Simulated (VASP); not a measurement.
# GaP (P6_3mc) in VASP: relaxation of cell and atoms with r2SCAN

Aim: the relaxation of cell and atoms of GaP with r2SCAN.

All numbers are computed with VASP 6.6.1; they aren't measurements. Logs are shortened: lines on timing, memory, paths and dates and some standing lists are left out, and cuts for length are marked.

**1. The structure**

Symmetry: P6_3mc, No. 186, hexagonal system. Conventional cell: a = 3.842 Å, b = 3.842 Å, c = 6.333 Å, α = 90.00°, β = 90.00°, γ = 120.00°. Around Ga (site symmetry 3m) lie 4 P at 2.36 to 2.37 Å. Around P (site symmetry 3m) lie 4 Ga at 2.36 to 2.37 Å.

Measurements of this composition are mostly on another form, of space group No. 216.

**2. Relaxation of cell and atoms, r2SCAN**

INCAR

```
SYSTEM = GaP
PREC = Accurate
ENCUT = 600
EDIFF = 1E-7
ISMEAR = 0
SIGMA = 0.02
LREAL = .FALSE.
LASPH = .TRUE.
NELM = 60
ALGO = Normal
ISIF = 3
LWAVE = .FALSE.
LCHARG = .FALSE.
METAGGA = R2SCAN
LMIXTAU = .TRUE.
IBRION = 2
NSW = 80
EDIFFG = -0.004
```

KPOINTS

```
regular mesh
0
G
  9 9 4
  0 0 0
```

POSCAR

```
GaP
1.0
    3.8417188800      0.0000000000      0.0000000000
   -1.9208594400      3.3270261500      0.0000000000
    0.0000000000      0.0000000000      6.3329327300
Ga P
2 2
Direct
    0.6666666700      0.3333333300      0.5000544900
    0.3333333300      0.6666666700      0.0000544900
    0.6666666700      0.3333333300      0.8739455100
    0.3333333300      0.6666666700      0.3739455100
```

Potentials or basis: VASP PAW PBE potentials, release 64 (Ga_d, P).

Run with:

```
> cat potpaw_PBE.64/Ga_d/POTCAR potpaw_PBE.64/P/POTCAR > POTCAR
> mpirun -np 1 vasp_std > vasp.out
```

OUTCAR:

```text
SYSTEM = GaP
   PREC = Accurate
   ENCUT = 600
   EDIFF = 1E-7
   ISMEAR = 0
   LREAL = .FALSE.
   LASPH = .TRUE.
   NELM = 60
   ISIF = 3
   METAGGA = R2SCAN
   IBRION = 2
   NSW = 80
   EDIFFG = -0.004

 ion  position               nearest neighbor table
   1  0.667  0.333  0.500-   4 2.36   4 2.36   4 2.36   3 2.37
   2  0.333  0.667  0.000-   3 2.36   3 2.36   3 2.36   4 2.37
   3  0.667  0.333  0.874-   2 2.36   2 2.36   2 2.36   1 2.37
   4  0.333  0.667  0.374-   1 2.36   1 2.36   1 2.36   2 2.37

  LATTYP: Found a hexagonal cell.
 ALAT       =     3.8417188800
 C/A-ratio  =     1.6484633384

  Lattice vectors:

 A1 = (   3.8417188800,   0.0000000000,   0.0000000000)
 A2 = (  -1.9208594400,   3.3270261500,   0.0000000000)
 A3 = (   0.0000000000,   0.0000000000,   6.3329327300)

Analysis of symmetry for initial positions (statically):
=====================================================================
 Subroutine PRICEL returns:
 Original cell was already a primitive cell.

 Routine SETGRP: Setting up the symmetry group for a
 hexagonal supercell.

 Subroutine GETGRP returns: Found 12 space group operations
 (whereof  6 operations were pure point group operations)
 out of a pool of 24 trial point group operations.

The static configuration has the point symmetry C_3v.
 The point group associated with its full space group is C_6v.

Analysis of symmetry for dynamics (positions and initial velocities):
=====================================================================
 Subroutine PRICEL returns:
 Original cell was already a primitive cell.

 Routine SETGRP: Setting up the symmetry group for a
 hexagonal supercell.

 Subroutine GETGRP returns: Found 12 space group operations
 (whereof  6 operations were pure point group operations)
 out of a pool of 24 trial point group operations.

The dynamic configuration has the point symmetry C_3v.
 The point group associated with its full space group is C_6v.

 Subroutine INISYM returns: Found 12 space group operations
 (whereof  6 operations are pure point group operations),
[... 159 lines left out ...]
  Total        0.0040532      0.0040532      0.0189975      0.0000000      0.0000000      0.0000000
  in kB        0.0802265      0.0802265      0.3760277      0.0000000      0.0000000      0.0000000
  external PRESSURE =       0.1788269 kB  Pullay stress =       0.0000000 kB

 VOLUME and BASIS-vectors are now :
 -----------------------------------------------------------------------------
  energy-cutoff  :      600.00
  volume of cell :       80.94
      direct lattice vectors                 reciprocal lattice vectors
     3.841718880  0.000000000  0.000000000     0.260300150  0.150284361  0.000000000
    -1.920859440  3.327026150  0.000000000     0.000000000  0.300568723  0.000000000
     0.000000000  0.000000000  6.332932730     0.000000000  0.000000000  0.157904725

 POSITION                                       TOTAL-FORCE (eV/Angst)
 -----------------------------------------------------------------------------------
      1.92086      1.10901      3.16681         0.000000      0.000000      0.001810
     -0.00000      2.21802      0.00035        -0.000000     -0.000000      0.001810
      1.92086      1.10901      5.53464        -0.000000      0.000000     -0.001810
     -0.00000      2.21802      2.36817        -0.000000      0.000000     -0.001810
 -----------------------------------------------------------------------------------
    total drift:                               -0.000008      0.000005      0.000677

  FREE ENERGIE OF THE ION-ELECTRON SYSTEM (eV)
  ---------------------------------------------------
  free  energy   TOTEN  =       -42.8915393879 eV

  energy  without entropy=      -42.8915393879  energy(sigma->0) =      -42.89153939

--------------------------------------- Ionic step        2  -------------------------------------------

 number of electron      36.0000003 magnetization

 Free energy of the ion-electron system (eV)
  ---------------------------------------------------
  ext. energy  EPLUGINS =         0.00000000
  ---------------------------------------------------
  free energy    TOTEN  =       -42.89153685 eV

  energy without entropy =      -42.89153685  energy(sigma->0) =      -42.89153685

 E-fermi :   4.6925     XC(G=0): -10.5430

 val. band max:        4.5662285605   @ k =   0.0000   0.0000   0.0000
 cond. band min:       6.3008952429   @ k =   0.0000   0.0000   0.0000
 fundamental gap:      1.7346666824
 Fermi energy:         4.6924503123

 k-point     1 :       0.0000    0.0000    0.0000
  band No.  band energies     occupation
      1     -10.6262      2.00000
      2     -10.5327      2.00000
      3     -10.5276      2.00000
      4     -10.5276      2.00000
      5     -10.5115      2.00000
      6     -10.5115      2.00000
[... 589 lines left out ...]
     21       8.5744      0.00000
     22      11.4034      0.00000

 [... further k-points ...]

------------------------ aborting loop because EDIFF is reached ----------------------------------------

  FORCE on cell =-STRESS in cart. coord.  units (eV):
  Direction    XX          YY          ZZ          XY          YZ          ZX
  --------------------------------------------------------------------------------------
  -------------------------------------------------------------------------------------
  Total       -0.0074237     -0.0074237     -0.0072241      0.0000000      0.0000000     -0.0000000
  in kB       -0.1468931     -0.1468931     -0.1429430      0.0000000      0.0000000     -0.0000000
  external PRESSURE =      -0.1455764 kB  Pullay stress =       0.0000000 kB

 VOLUME and BASIS-vectors are now :
 -----------------------------------------------------------------------------
  energy-cutoff  :      600.00
  volume of cell :       80.97
      direct lattice vectors                 reciprocal lattice vectors
     3.841906678  0.000000000  0.000000000     0.260287426  0.150277015  0.000000000
    -1.920953339  3.327188788  0.000000000     0.000000000  0.300554030  0.000000000
    -0.000000000  0.000000000  6.334383745     0.000000000  0.000000000  0.157868554

 POSITION                                       TOTAL-FORCE (eV/Angst)
 -----------------------------------------------------------------------------------
      1.92095      1.10906      3.16762         0.000000      0.000000      0.001254
     -0.00000      2.21813      0.00043        -0.000000     -0.000000      0.001254
      1.92095      1.10906      5.53582         0.000000      0.000000     -0.001254
     -0.00000      2.21813      2.36863         0.000000     -0.000000     -0.001254
 -----------------------------------------------------------------------------------
    total drift:                               -0.000008      0.000005      0.000123

  FREE ENERGIE OF THE ION-ELECTRON SYSTEM (eV)
  ---------------------------------------------------
  free  energy   TOTEN  =       -42.8915368513 eV

  energy  without entropy=      -42.8915368513  energy(sigma->0) =      -42.89153685

 reached required accuracy - stopping structural energy minimisation
```

Wall time 5.9 min (1 thread of Intel Xeon 6975P-C (Granite Rapids), shared host); peak memory 0.28 GiB.

What came out:

| Quantity | Value |
| --- | --- |
| Free energy | -42.8915 eV |
| Relaxed volume | 20.24 Å³/atom |
| Relaxed cell | a = 3.842 Å, b = 3.842 Å, c = 6.334 Å, α = 90.00°, β = 90.00°, γ = 120.00° |
| Space group after relaxing (to 0.05 Å) | P6_3mc (No. 186) |
| Energy gained by relaxing | 0.0 meV/atom |
| Ionic steps | 2 |
| Pressure after relaxing | 0.0 GPa |
| Band gap on the k mesh | 1.73 eV, direct |

Final structure:
```yaml
crystal:
  lattice:
    - [3.84191, 0.00000, 0.00000]
    - [-1.92095, 3.32719, 0.00000]
    - [0.00000, 0.00000, 6.33438]
  atoms:
    - { symbol: Ga, position: [0.66667, 0.33333, 0.50007] }
    - { symbol: Ga, position: [0.33333, 0.66667, 0.00007] }
    - { symbol: P, position: [0.66667, 0.33333, 0.87393] }
    - { symbol: P, position: [0.33333, 0.66667, 0.37393] }
```

Caveat: the PAW data sets were made with another functional, which shifts forces and pressure a little; an odd mesh through Γ misses points on the zone boundary, where band edges often lie. r2SCAN opens gaps a little over a GGA but as a rule still falls short of measured ones.
